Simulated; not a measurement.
TaTi, 2 atoms in the cell. The structure is orthorhombic, space group Cmmm (No. 65). Conventional cell: a = 3.266 Å, b = 4.595 Å, c = 4.684 Å, α = 90.00°, β = 90.00°, γ = 90.00°. Ta (site symmetry mmm) is surrounded by 4 Ta at 2.82 Å and 4 Ti at 2.86 Å. Around Ti (site symmetry mmm) lie 4 Ti at 2.82 Å and 4 Ta at 2.86 Å. The cell comes from a database or a generator and needn't be the stable form of this composition.

- Program: an electronic-structure code
- Task: relaxation of cell and atoms
- Functional: PBEsol
- Potentials or basis: built-in PAW
- Cutoff: 420 eV (not typed: the program's choice for these potentials)
- k mesh: 10 × 10 × 6
- Occupations: fermi-dirac, width 0.05 eV
- Spin: no spin polarisation
- Target pressure: 20 GPa
- Target pressure (GPa): 20

Potentials or basis: built-in PAW.

Run with:

```sh
$ dft run input.yaml --threads 2 --pin off --max-ram 5632MiB --backend cpu --events-out ev --progress --plain --runs-dir out
```

Hardware: 2 threads of Intel(R) Xeon(R) Processor @ 2.50GHz (Skylake/Cascade Lake), with other jobs on the host.

How long does it take, and how much memory?

It took 31 s on 2 threads of Intel(R) Xeon(R) Processor @ 2.50GHz (Skylake/Cascade Lake), with other jobs on the host, peak memory 0.41 GiB. Counts: scf iterations 43, plane waves 617, k points 124, bands 17, ion steps 7.
